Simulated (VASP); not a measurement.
# Relaxation of the atoms: plain input against converged settings

Plain means here: the program's defaults. The error is the difference from a run with the tightest settings of the same material.

| Material | Functional | Tolerance | Energy: error (meV/atom) | Shortest distances from each atom, periodic images included: error (Å) | Worst error over its tolerance | Time (s) | Time of the tuned input (s) |
|---|---|---|---|---|---|---|---|
| P (P1) | PBEsol | energy within 10 meV/atom; shortest distances from each atom, periodic images included within 0.02 Å | 48 | 0.007 | 4.8 | 4.0 | 12 |
| WS₂ (P1) | PBEsol | energy within 2 meV/atom; shortest distances from each atom, periodic images included within 0.005 Å | 11.9 | 0.0013 | 5.9 | 14 | 14 |
| KTaO₃ (P1) | PBE | energy within 10 meV/atom; shortest distances from each atom, periodic images included within 0.02 Å | 5 | 0.049 | 2.5 | 25 | 67 |
| MoS₂ (sheet) | PBEsol | energy within 2 meV/atom; shortest distances from each atom, periodic images included within 0.005 Å | 13.5 | 0.0054 | 6.8 | 9.2 | 38 |
| ZnSe (P1) | PBE | energy within 10 meV/atom; shortest distances from each atom, periodic images included within 0.02 Å | 15 | 0.005 | 1.5 | 15 | 22 |
| AgCl (molecule in box) | PBE | energy within 2 meV/atom; shortest distances from each atom, periodic images included within 0.005 Å | 9.4 | 0.0005 | 4.7 | 12 | 54 |

6 of the 6 plain inputs miss the tolerance; the largest miss is MoS₂ (sheet), at 6.8 times it. The tuned input takes longer each time.

## A tuned input: MoS₂ (sheet), relaxation of the atoms

PBEsol; PAW potentials S, Mo_sv (PBE set).

INCAR:
```
GGA = PS
LDIPOL = T
IDIPOL = 3
DIPOL = 0.5 0.5 0.499
ISMEAR = 0
SIGMA = 0.03
LWAVE = F
LCHARG = F
ISIF = 0
NSW = 120
PREC = Accurate
LASPH = T
LREAL = F
ALGO = Normal
EDIFF = 1E-4
NELM = 120
GGA_COMPAT = F
IBRION = 1
EDIFFG = -0.05
NELMIN = 4
ENCUT = 420
EFERMI = MIDGAP
NELMDL = -8
POTIM = 0.3
NFREE = 6
```

KPOINTS:
```
Automatic mesh
0
Gamma
  5 5 1
  0 0 0
```

POSCAR:
```
MoS2
1.0
    3.1599999999      0.0000000000      0.0000000000
    1.5800000000      2.7366402759      0.0000000000
    0.0000000000      0.0000000000     19.0811500000
S Mo
2 1
Direct
    0.0155550000      0.0108010000      0.4173340000
   -0.0166880000      0.0009110000      0.5785920000
    0.6517590000      0.6628370000      0.5009810000
```

Commands:
```
cat potpaw_PBE.64/S/POTCAR potpaw_PBE.64/Mo_sv/POTCAR > POTCAR
mpirun -np 1 vasp_std > vasp.out
```

Space groups are those of the cells as run; some cells were distorted on purpose.
